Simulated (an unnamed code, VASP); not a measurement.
**LaSbTe: VASP beside the unnamed code**

Wanted: the spread between two codes on one cell, functional and k mesh. The structure shown comes from an earlier run, which isn't shown and may have moved the atoms alone.

Calculated with the unnamed code; plane waves, with VASP 6.6.1 beside it; LDA.

### Step 1. Starting point

It takes space group P4/nmm (No. 129, tetragonal). Conventional cell: a = 4.327 Å, b = 4.327 Å, c = 9.399 Å, α = 90.00°, β = 90.00°, γ = 90.00°. Nearest to La lie 5 Te at 3.18 to 3.29 Å and 4 Sb at 3.39 Å. Sb has 4 Sb at 3.06 Å and 4 La at 3.39 Å nearest. Nearest to Te lie 5 La at 3.18 to 3.29 Å. Farther neighbours and most contacts between anions are not listed.

As a file:

```cif
data_structure
_symmetry_space_group_name_H-M 'P4/nmm:1'
_symmetry_Int_Tables_number 129
_cell_length_a 4.3275
_cell_length_b 4.3275
_cell_length_c 9.3988
_cell_angle_alpha 90.000
_cell_angle_beta 90.000
_cell_angle_gamma 90.000
_cell_volume 176.01
loop_
_atom_site_label
_atom_site_type_symbol
_atom_site_symmetry_multiplicity
_atom_site_Wyckoff_symbol
_atom_site_fract_x
_atom_site_fract_y
_atom_site_fract_z
_atom_site_occupancy
La1 La 2 c 0.00000 0.50000 0.72224 1
Sb1 Sb 2 a 0.00000 0.00000 0.00000 1
Te1 Te 2 c 0.00000 0.50000 0.37170 1
```

### Step 2. The unnamed code: elastic constants, LDA

The unnamed code runs on its default PAW (the set named soft_2) files.

Elastic constants are differences of stresses under small strains, so they test the stress and the mesh.

Input file input.yaml:

```yaml
crystal:
  lattice:
    - [4.3274541697, 0.0, 0.0]
    - [0.0, 4.3274541697, 0.0]
    - [0.0, 0.0, 9.3988123872]
  atoms:
    - { symbol: La, position: [0.0, 0.5, 0.7222138845] }
    - { symbol: La, position: [0.5, 0.0, 0.2777861155] }
    - { symbol: Sb, position: [0.0, 0.0, 0.0] }
    - { symbol: Sb, position: [0.5, 0.5, 0.0] }
    - { symbol: Te, position: [0.0, 0.5, 0.3716510267] }
    - { symbol: Te, position: [0.5, 0.0, 0.6283489733] }
kpoints:
  mp_grid: { grid: [6, 6, 4] }
hamiltonian:
  xc: lda
scf:
  occupations: { method: gaussian, width: 0.05 }
output:
  forces: true
  stress: true
  eigenvalues: true
elastic:
  mode: relaxed_ion
  stencil: two_point
  amplitude: 0.002
```

On the command line:

```bash
$ dft run input.yaml --threads 4 --pin off --max-ram 16384MiB --backend cpu --events-out ev --progress --plain --runs-dir out
```

Numbers of over 12 decimals in the logs are rounded to 6 here.

Output:

```text
Engine: dft, x86_64-unknown-linux-gnu
Pseudopotentials: kind: paw
Pseudopotential: La, paw, valence charge 11, recommended cutoff 420 eV (normal), La.paw
Pseudopotential: Sb, paw, valence charge 15, recommended cutoff 420 eV (normal), Sb.paw
Pseudopotential: Te, paw, valence charge 16, recommended cutoff 420 eV (normal), Te.paw
Functional definition: SPW92
  exchange = slater_x
  correlation = pw_c
Crystal: 6 atoms, lattice volume = 176.010 Å³
Basis set: ecut = 420 eV, 3447 PW (Γ)
Bands: 51, of which v1, the nominal top of the filled ones, is band 42 counted from 1 (41 counted from 0)
Symmetry: 16 space group operations
Space group: P4/nmm (ITA 129), of the structure as read, at distance tolerance 5.6e-5 Å
k-points: 30 of 144
Non-local potential: La, projectors of the file, l = 0: 3, l = 1: 2, l = 2: 2, l = 3: 3
Non-local potential: Sb, projectors of the file, l = 0: 2, l = 1: 2, l = 2: 2, l = 3: 2
Non-local potential: Te, projectors of the file, l = 0: 2, l = 1: 2, l = 2: 2, l = 3: 2
PAW form: soft (Blöchl's): semilocal exchange-correlation on the pseudo side does not see the compensation charge
PAW frozen core: La, regenerated for the run's functional, and the local potential with it (the file was generated under x = pbe(κ = 0.804, μ = 0.219515), c = pbe(β = 0.066725))
PAW frozen core: Sb, regenerated for the run's functional, and the local potential with it (the file was generated under x = pbe(κ = 0.804, μ = 0.219515), c = pbe(β = 0.066725))
PAW frozen core: Te, regenerated for the run's functional, and the local potential with it (the file was generated under x = pbe(κ = 0.804, μ = 0.219515), c = pbe(β = 0.066725))
PAW one-centre angular grid: La, 590 points (default); XC on 64 Gauss nodes
PAW one-centre angular grid: Sb, 590 points (default); XC on 64 Gauss nodes
PAW one-centre angular grid: Te, 590 points (default); XC on 64 Gauss nodes
Initial density: superposition of atomic densities (neutral atoms: chi_scale 0, normalization atom), corrected by the library's trained network
Initial wavefunctions: pseudopotential atomic-orbital guess
Functional: x = slater, c = lda
SCF iter   1: F=—  HF=-38486.228134 eV  |F-HF|=—  |Δ(HF+E_count)|=         —  Δρ=6.62e-3  dr2=8.68e-2  ethr=1.77e-3  ⟨swp⟩=7.8  Hψ=6708  notcnv=0  defer=1
preconditioner: auto → Resta (q_TF=auto, 2.412 Å⁻¹)  ε∞=4.2  [insulator: Δε(μ)=0.124 eV  Ē_g=9.820 eV  σ=0.050 eV  W_gap=0.78  n_scr=38 (ndim 8)  ℏωp=17.7 eV  f_vac=0.000  D(μ)=0.61/eV (n_scr^D=2)  ε∞_Penn≈4.2]
SCF iter   2: F=—  HF=-38486.212946 eV  |F-HF|=—  |Δ(HF+E_count)|=   1.52e-2  Δρ=3.20e-3  dr2=9.09e-3  ethr=1.03e-4  ⟨swp⟩=3.7  Hψ=2461  notcnv=0  defer=90
SCF iter   3: F=—  HF=-38486.211725 eV  |F-HF|=—  |Δ(HF+E_count)|=   1.22e-3  Δρ=8.42e-4  dr2=7.38e-4  ethr=1.08e-5  ⟨swp⟩=3.3  Hψ=2824  notcnv=0  defer=90
SCF iter   4: F=—  HF=-38486.211714 eV  |F-HF|=—  |Δ(HF+E_count)|=   1.10e-5  Δρ=1.54e-4  dr2=4.17e-5  ethr=8.79e-7  ⟨swp⟩=2.0  Hψ=1874  notcnv=0  defer=90
SCF iter   5: F=—  HF=-38486.211716 eV  |F-HF|=—  |Δ(HF+E_count)|=   1.87e-6  Δρ=4.49e-5  dr2=3.32e-6  ethr=4.96e-8  ⟨swp⟩=2.0  Hψ=2326  notcnv=0  defer=90
SCF iter   6: F=—  HF=-38486.211714 eV  |F-HF|=—  |Δ(HF+E_count)|=   2.04e-6  Δρ=8.26e-6  dr2=1.58e-7  ethr=3.96e-9  ⟨swp⟩=2.0  Hψ=2474  notcnv=0  defer=90
SCF iter   7: F=—  HF=-38486.211714 eV  |F-HF|=—  |Δ(HF+E_count)|=   1.45e-8  Δρ=2.62e-6  dr2=9.69e-9  ethr=1.88e-10  ⟨swp⟩=2.4  Hψ=2556  notcnv=0  defer=90
SCF iter   8: F=—  HF=-38486.211714 eV  |F-HF|=—  |Δ(HF+E_count)|=   2.15e-9  Δρ=4.02e-7  dr2=3.53e-10  ethr=1.15e-11  ⟨swp⟩=2.3  Hψ=2057  notcnv=0  defer=90
SCF iter   9: F=—  HF=-38486.211714 eV  |F-HF|=—  |Δ(HF+E_count)|=    0.00e0  Δρ=1.31e-7  dr2=3.76e-11  ethr=4.20e-13 (applied; sched 1.00e-12)  ⟨swp⟩=2.0  Hψ=2705  notcnv=0  defer=90
SCF iter  10: F=—  HF=-38486.211714 eV  |F-HF|=—  |Δ(HF+E_count)|=    0.00e0  Δρ=4.52e-8  dr2=6.88e-12  ethr=4.48e-14 (applied; sched 1.00e-12)  ⟨swp⟩=2.0  Hψ=2703  notcnv=0  defer=90
SCF iter  11: F=—  HF=-38486.211714 eV  |F-HF|=—  |Δ(HF+E_count)|=  2.18e-11  Δρ=1.52e-8  dr2=7.36e-13  ethr=8.20e-15 (applied; sched 1.00e-12)  ⟨swp⟩=2.0  Hψ=2353  notcnv=0  defer=90
SCF iter  12: F=-38486.211714 eV  HF=-38486.211714 eV  |F-HF|=1.46e-11  |Δ(HF+E_count)|=  2.18e-11  Δρ=3.64e-9  dr2=2.76e-14  ethr=1.00e-12  ⟨swp⟩=14.2  Hψ=7365  notcnv=0
SCF 1 converged in 12 iterations: F = -38486.211714 eV  dr2 = 2.76e-14
  greatest PAW one-centre occupation: 0.999 electrons in one spin orbital (limit 2), on the Te atom at site 5 (counted from 0), in its partial waves of l = 2
relax step   1: F+E_penalty+E_count = -38486.21171414 eV  Δ(F+E_penalty+E_count) = +0.000e0 eV  max|allowed force component| = 2.252e-3 eV/Å  Δτ_max = 0.0000 Å  (12 SCF iters, accepted)
[...]
relax step   2: F+E_penalty+E_count = -38486.21153983 eV  Δ(F+E_penalty+E_count) = -1.673e-10 eV  max|allowed force component| = 8.321e-5 eV/Å  Δτ_max = 0.0000 Å  (5 SCF iters, accepted)
[...]
relax step   3: F+E_penalty+E_count = -38486.21153983 eV  Δ(F+E_penalty+E_count) = -1.091e-9 eV  max|allowed force component| = 6.890e-7 eV/Å  Δτ_max = 0.0000 Å  (5 SCF iters, accepted)
iter 1 solved again at ethr=1.00e-12 eV; its pass at ethr=3.10e-3 eV (dr2=2.43e-14 eV) is discarded
SCF iter   1: F=—  HF=-38486.211540 eV  |F-HF|=—  |Δ(HF+E_count)|=         —  Δρ=3.25e-9  dr2=1.85e-14  ethr=1.00e-12  ⟨swp⟩=10.5  Hψ=10407  notcnv=4
SCF iter   2: F=-38486.211540 eV  HF=-38486.211540 eV  |F-HF|=7.28e-12  |Δ(HF+E_count)|=    0.00e0  Δρ=1.86e-9  dr2=6.01e-15  ethr=1.00e-12  ⟨swp⟩=5.6  Hψ=8474  notcnv=0
SCF 37 converged in 2 iterations: F = -38486.211540 eV  dr2 = 6.01e-15
SCF converged after 10 iterations
Free energy (F): -38486.211716 eV
Harris-Foulkes:  -38486.211716 eV  (|F-HF|=0.00e0)
Internal energy: -38486.210674 eV  (E = F + TS)
E sigma→0 (E₀):  -38486.211195 eV
Entropy (-TS):   -0.001041 eV (-0.174 meV/atom)
Fermi energy:    11.190260 eV
--- Per-component energies (eV) ---
  E_band       = -796.062499
  E_kinetic    = 1171.048427
  E_local      = -6052.226807  (includes V_loc(G=0)·N_el)
  E_nonlocal   = 325.542145
  E_hartree    = 3180.460152
  E_xc         = -804.707009
  E_vxc        = -705.273175  (∫ρ·V_xc dr)
  E_paw        = -28365.169797  (= ΣΔE_a)
  E_vpaw       = -1896.073002  (= ΣTr[D̂ρ^β])
  E_aug_tail   = -0.000391  (compensation charges beyond the density's cutoff)
  E_ewald      = -7944.277797
  E_core_change = 3.120402  (= ΣΔE_core)
  E_smearing   = -0.001041  (= −TS)
  E_closure    = 0.000000  (closes the sum)
  Σ components = -38486.211716   (vs F -38486.211716, Δ=0.00e0)
--- Forces (eV/Å), atoms counted from 1 ---
  atom   1  La     0.00000000     0.00000000     0.00000735
  atom   2  La     0.00000000     0.00000000    -0.00000735
  atom   3  Sb     0.00000000     0.00000000    -0.00000000
  atom   4  Sb     0.00000000     0.00000000     0.00000000
  atom   5  Te     0.00000000     0.00000000    -0.00000393
  atom   6  Te     0.00000000     0.00000000     0.00000393
  max |Σ_I F_I| component: 0.00e0 eV/Å
--- Stress (GPa, compression-positive) ---
       -0.006259       0.000000       0.000000
        0.000000      -0.006259       0.000000
        0.000000       0.000000       0.008696
  P = ⅓ Tr σ = -0.0013 GPa (-0.013 kbar)
--- Band table (eV; the first three rows and the last of 30) ---
  k-point 0: bands = [... 38 lower, 10.2274, 10.6446, 10.6446, 11.2947, 11.3182, 12.8346, 13.0169, 13.2246, ... 5 higher]
  k-point 1: bands = [... 38 lower, 10.1534, 10.6584, 10.6584, 10.7031, 11.5269, 12.8522, 12.9441, 13.2283, ... 5 higher]
  k-point 2: bands = [... 38 lower, 9.9270, 10.0925, 10.6720, 10.6720, 11.7809, 12.6322, 13.1124, 13.2238, ... 5 higher]
  k-point 29: bands = [... 38 lower, 9.5670, 9.5670, 9.8699, 9.8699, 13.1586, 13.1586, 13.2290, 13.2290, ... 5 higher]
--- Elastic constants: 4 strain directions × 2 members + reference (group order 16) ---
  dense FFT box of the reference and of every strained cell: 30×30×64
  strains applied: 11, 33, 23, 12; error gains: componentwise 1.00 (the most a stress slope's error grows in a printed constant), spectral 1.41 (1 for all six strains in a standard setting)
  reference relaxed by the batch: 3 steps; max|allowed force component| 2.25e-3 eV/Å at the deck's positions, 7.39e-6 at the last accepted step, 7.35e-6 by the solve of record
  largest displacement 4.7e-4 Å; the constants are those of the deck's cell at these positions:
  atoms:
    - { symbol: La, position: [0, 0.5, 0.722239] }
    - { symbol: La, position: [0.5, 0, 0.277761] }
    - { symbol: Sb, position: [0, 0, 0] }
    - { symbol: Sb, position: [0.5, 0.5, 0] }
    - { symbol: Te, position: [0, 0.5, 0.371701] }
    - { symbol: Te, position: [0.5, 0, 0.628299] }
  C = ∂σ_k/∂η_j (tension-positive GPa; Voigt order 11 22 33 23 13 12):
       112.461     63.142     37.412      0.000      0.000     -0.000
        63.142    112.461     37.412      0.000      0.000     -0.000
        37.382     37.382    101.966      0.000      0.000     -0.000
         0.000      0.000      0.000     29.552      0.000      0.000
         0.000      0.000      0.000      0.000     29.552      0.000
        -0.000     -0.000      0.000      0.000      0.000     78.911
  reference stress σ⁰ (GPa):      0.006      0.006     -0.009     -0.000     -0.000     -0.000
  C* (energy form; C + prestress term) asymmetry max|C*_kj − C*_jk| = 4.509e-2 GPa — a small one proves nothing (zero by symmetry where the batch's group is 432, −43m or m−3m); a large one is finite-difference/SCF noise where every solve meets its electron count
  moduli (Voigt/Reuss/Hill, GPa): K = 66.97/65.70/66.34   G = 40.20/33.90/37.05   E = 93.70   ν = 0.265
  mechanically stable: yes (min eigenvalue of sym C = 29.55 GPa)
  the stresses are not corrected for the forces that the relaxations left standing (`elastic.f_tol`)
  strain η (Voigt 11):  stress-route row diagonal C_11 = 112.46 GPa, energy-path curvature d²(F+E_count+ΔE)/dδ²/Ω₀ = 112.43 GPa
         δ    σ_11 (GPa)             F (eV)   n_scf  n_hpsi   n_pw
    -2.000e-3      -0.2202      -38486.2114839       2   24744   3464   relax 5 steps, max|allowed force component| 2.30e-7 eV/Å
     2.000e-3       0.2297      -38486.2114515       2   24877   3464   relax 3 steps, max|allowed force component| 1.01e-6 eV/Å
  strain η (Voigt 33):  stress-route row diagonal C_33 = 101.97 GPa, energy-path curvature d²(F+E_count+ΔE)/dδ²/Ω₀ = 102.04 GPa
         δ    σ_33 (GPa)             F (eV)   n_scf  n_hpsi   n_pw
    -2.000e-3      -0.2135      -38486.2114788       2   15399   3464   relax 2 steps, max|allowed force component| 2.56e-5 eV/Å
     2.000e-3       0.1943      -38486.2115111       2   15385   3466   relax 3 steps, max|allowed force component| 1.81e-7 eV/Å
  strain η (Voigt 23):  stress-route row diagonal C_44 = 29.55 GPa, energy-path curvature d²(F+E_count+ΔE)/dδ²/Ω₀ = 29.55 GPa
         δ    σ_23 (GPa)             F (eV)   n_scf  n_hpsi   n_pw
    -2.000e-3      -0.0591      -38486.2116482       2   29551   3464   relax 4 steps, max|allowed force component| 1.23e-5 eV/Å
     2.000e-3       0.0591      -38486.2116482       2   29506   3464   relax 3 steps, max|allowed force component| 1.34e-5 eV/Å
  strain η (Voigt 12):  stress-route row diagonal C_66 = 78.91 GPa, energy-path curvature d²(F+E_count+ΔE)/dδ²/Ω₀ = 78.91 GPa
         δ    σ_12 (GPa)             F (eV)   n_scf  n_hpsi   n_pw
    -2.000e-3      -0.1578      -38486.2115398       2   20563   3464   relax 2 steps, max|allowed force component| 1.47e-7 eV/Å
     2.000e-3       0.1578      -38486.2115398       2   20273   3464   relax 3 steps, max|allowed force component| 6.89e-7 eV/Å
```

It took 1.8 min on 4 threads of Intel Xeon 6975P-C (Granite Rapids), shared host; peak memory 0.92 GiB.

[end of part 1 of 2]

[Lines on the potential files, build, host, timing and source positions are cut from VASP's logs without a mark.]

[Logs are printed without paths, hosts, clocks, repeated set-up lines and the standing remarks that a program may print on its own settings, such as how far it seeks lower states.]

[Hosts, paths, dates, database ids (printed as entryN), source tags and the programs' standing remarks are cut or masked in the printed files.]

[VASP runs that did not converge can be left out without a line of their own.]
